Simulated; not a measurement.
EuBPd3, relaxation

Run with:

```bash
dft run input.yaml --threads 2 --pin off --max-ram 4096MiB --backend cpu --events-out ev --progress --plain --runs-dir out
```

input.yaml:

```yaml
crystal:
  lattice:
    - [4.19067388, 0.0, 0.0]
    - [0.0, 4.19067388, 0.0]
    - [0.0, 0.0, 4.19067388]
  atoms:
    - { symbol: Eu, position: [0.0, 0.0, 0.0] }
    - { symbol: Pd, position: [0.0, 0.5, 0.5] }
    - { symbol: Pd, position: [0.5, 0.0, 0.5] }
    - { symbol: Pd, position: [0.5, 0.5, 0.0] }
    - { symbol: B, position: [0.5, 0.5, 0.5] }
kpoints:
  mp_grid: { grid: [6, 6, 6], shift: [0, 0, 0] }
magnetization:
  spin_polarized: true
scf:
  occupations: { method: fermi_dirac }
  lower_state_search: "off"
hamiltonian:
  pseudopotentials: { kind: paw }
  xc: pbe
  hubbard:
    projectors: all-electron-ortho-atomic
    sites:
      - { species: Eu, l: f, u_eff: 4.91 }
      - { species: Pd, l: d, u_eff: 0.51 }
basis:
  ecutwfc: 420
  fft_grid_basis: typed
relax:
  max_steps: 60
  cell: { p_target: 20.0 }
output:
  forces: true
  stress: true
  eigenvalues: true
  bader: true
  populations: true
  elf: true
  write_potential: true
  volumetric_format: npy
  dos:
    e_range: [-12, 8]
    de: 0.05
    projected: { site_lists: { B: [B], Eu: [Eu], Pd: [Pd] } }
  write_density: true
checkpoint:
  read: saved_state
```

Origin of the cell: a database entry, scaled a little.

The smearing width isn't typed, so it takes its default of 0.1 eV.

The saved state is a converged single point of the same cell, with its larger moments on Eu1 up.

Excerpt of the output:

```
SCF iter   1: F=—  HF=-29841.816895 eV  Δρ=7.31e-3  dr2=1.28e-2  dr2_m=2.20e-2  M=7.050 μB ∫|m|=7.114 μB
SCF iter   2: F=—  HF=-29841.921957 eV  Δρ=4.36e-3  dr2=4.08e-4  dr2_m=9.73e-3  M=7.067 μB ∫|m|=7.127 μB
SCF iter   3: F=—  HF=-29842.004279 eV  Δρ=2.27e-3  dr2=2.63e-4  dr2_m=2.54e-3  M=7.064 μB ∫|m|=7.122 μB
SCF iter   4: F=—  HF=-29842.034359 eV  Δρ=1.82e-4  dr2=2.14e-5  dr2_m=7.64e-6  M=7.062 μB ∫|m|=7.119 μB
SCF iter   5: F=—  HF=-29842.034394 eV  Δρ=1.00e-4  dr2=6.48e-6  dr2_m=2.53e-6  M=7.062 μB ∫|m|=7.118 μB
SCF iter   6: F=—  HF=-29842.034407 eV  Δρ=1.53e-5  dr2=8.83e-7  dr2_m=7.11e-9  M=7.061 μB ∫|m|=7.117 μB
SCF iter   7: F=—  HF=-29842.034407 eV  Δρ=8.91e-6  dr2=1.13e-7  dr2_m=1.29e-8  M=7.061 μB ∫|m|=7.117 μB
SCF iter   8: F=-29842.034407 eV  HF=-29842.034407 eV  Δρ=2.29e-6  dr2=1.78e-8  dr2_m=3.09e-10  M=7.061 μB ∫|m|=7.117 μB
relax step   1: F+E_penalty+E_count = -29842.034407 eV  Δ(F+E_penalty+E_count) = +0.000e0 eV  max|allowed force component| = 0.0 eV/Å  Δτ_max = 0.0000 Å  P = +20.921 GPa  Ω = 73.596 Å³  (8 SC […]
relax step   2: F+E_penalty+E_count = -29842.100564 eV  Δ(F+E_penalty+E_count) = -6.616e-2 eV  max|allowed force component| = 0.0 eV/Å  Δτ_max = 0.0000 Å  P = +19.457 GPa  Ω = 74.124 Å³  ener […]
relax step   3: F+E_penalty+E_count = -29842.076471 eV  Δ(F+E_penalty+E_count) = +2.409e-2 eV  max|allowed force component| = 0.0 eV/Å  Δτ_max = 0.0000 Å  P = +19.995 GPa  Ω = 73.927 Å³  ener […]
relax step   4: F+E_penalty+E_count = -29842.076848 eV  Δ(F+E_penalty+E_count) = -3.771e-4 eV  max|allowed force component| = 0.0 eV/Å  Δτ_max = 0.0000 Å  P = +19.992 GPa  Ω = 73.927 Å³  stress off target by 7.91e-3 GPa […]
SCF 4 converged in 7 iterations: F = -29842.076848 eV  dr2 = 1.64e-11
basis re-selected at this cell: Δ(F+E_penalty+E_count) = -3.771e-4 eV, ΔP = -0.003 GPa vs the last step (what re-selecting the basis moved, of the pressure what is left beyond the Pulay corre […]
SCF converged after 7 iterations
Magnetization: 7.0606 μB (40.5303 up, 33.4697 down)
Absolute magnetization: 7.1232 μB (∫|ρ↑−ρ↓|, with the PAW one-centre terms)
Spin contamination: 0.1615 ħ² per cell (⟨S²⟩ above its minimum at these occupations)
Per-site moments (μB) at R_I (Å): [(6.828013, 1.224175), (-0.004909, 0.865623), (-0.004909, 0.865623), (-0.004909, 0.865623), (-0.000135, 0.865623)]
Free energy (F): -29842.076848 eV
Harris-Foulkes:  -29842.076848 eV  (|F-HF|=1.46e-11)
Internal energy: -29841.959766 eV  (E = F + TS)
E sigma→0 (E₀):  -29842.018307 eV
Entropy (-TS):   -0.117082 eV (-23.416 meV/atom)
Fermi energy:    18.984962 eV
--- Per-component energies (eV) ---
  E_band       = -364.220657
  E_kinetic    = 1957.378190
  E_local      = -7352.942189  (includes V_loc(G=0)·N_el)
  E_nonlocal   = 1138.289481
  E_hartree    = 3009.721748
  E_xc         = -722.151107
  E_vxc        = -885.042613  (∫ρ·V_xc dr)
  E_hubbard    = 0.746953  (on-site DFT+U / exact-exchange correction)
  E_vhub       = -22.656846  (the Hubbard potential's part of the band-sum identity)
  E_paw        = -17720.450578  (= ΣΔE_a)
  E_vpaw       = -1218.690804  (= ΣTr[D̂ρ^β])
  E_aug_tail   = 0.000587  (compensation charges beyond the density's cutoff)
  E_ewald      = -10152.552851
  E_smearing   = -0.117082  (= −TS)
  Σ components = -29842.076848   (vs F -29842.076848, Δ=0.00e0)
--- Forces (eV/Å), atoms counted from 1 ---
  atom   1  Eu     0.000000     0.000000     0.000000
  atom   2  Pd     0.000000     0.000000     0.000000
  atom   3  Pd     0.000000    -0.000000     0.000000
  atom   4  Pd    -0.000000    -0.000000     0.000000
  atom   5  B      0.000000     0.000000    -0.000000
  max |Σ_I F_I| component: 0.0 eV/Å
--- Stress (GPa, compression-positive) ---
       19.992088       0.000000       0.000000
        0.000000      19.992088      -0.000000
        0.000000      -0.000000      19.992088
  P = ⅓ Tr σ = 19.9921 GPa (199.921 kbar)
Occupation matrices written to <dir>
--- Relaxed structure (3 steps of the walk, 3 accepted, 1 SCFs on fresh bases) ---
  F+E_penalty+E_count = -29842.076848 eV   max|allowed force component| = 0.0 eV/Å   (the final SCF, on the basis selected at the relaxed cell)
  cell:  # Å, volume = 73.9271 Å³
    - [4.196958, 0.0, 0.0]
    - [0.0, 4.196958, 0.0]
    - [0.0, 0.0, 4.196958]
  atoms:
    - { symbol: Eu, position: [0.0, 0.0, 0.0] }
    - { symbol: Pd, position: [0.0, 0.5, 0.5] }
    - { symbol: Pd, position: [0.5, 0.0, 0.5] }
    - { symbol: Pd, position: [0.5, 0.5, 0.0] }
    - { symbol: B, position: [0.5, 0.5, 0.5] }
--- Löwdin populations: 5 sites ---
  site symbol       q [e]    m [muB]
     0     Eu     17.8543     7.0485
     1     Pd     17.1749    -0.0040
     2     Pd     17.1749    -0.0040
     3     Pd     17.1749    -0.0040
     4      B      4.2619     0.0061
  spilling = 0.004853 (of n_electrons = 74.000000)
--- Bader charges: 5 sites ---
  site symbol  charge [e]  shift [e]    m [muB]
     0     Eu      1.1916     0.0000     6.9196
     1     Pd     -0.4010     0.0067     0.0468
     2     Pd     -0.4010     0.0067     0.0468
     3     Pd     -0.4010     0.0067     0.0468
     4      B      0.0114     0.0202     0.0005
  estimated error of the sums over rays = 4.7e-4 e
```

The starting structure.

Space group Pm-3m (No. 221); the run's cell has a = 4.191 Å, b = 4.191 Å, c = 4.191 Å, α = 90.00°, β = 90.00°, γ = 90.00°. Shortest distances: B–Pd 2.10 Å, Eu–Pd 2.96 Å, Pd–Pd 2.96 Å.

After:

Space group Pm-3m (No. 221); the run's cell has a = 4.197 Å, b = 4.197 Å, c = 4.197 Å, α = 90.00°, β = 90.00°, γ = 90.00°. Shortest distances: B–Pd 2.10 Å, Eu–Pd 2.97 Å, Pd–Pd 2.97 Å.

| Property | Result |
| --- | --- |
| Enthalpy lowered by | 0.2 meV/atom |
| Volume change | 0.45 % |
| Final pressure | 19.99 GPa |
| Relaxation steps listed | 4 |
| Site moments at the end (small spheres, which read low) | Eu1 +6.8 μB |
| Total moment | 7.06 μB |

Caveats: no spin-orbit coupling, though heavy elements are present; the magnetic state was chosen at the start cell and may not be the lowest after relaxing; the relaxation held the start's symmetry, so the end may be a saddle point.

Time: 37 s on 2 threads of Intel(R) Xeon(R) 6975P-C (Granite Rapids) (shared host), peak memory 0.56 GiB, from a saved density.
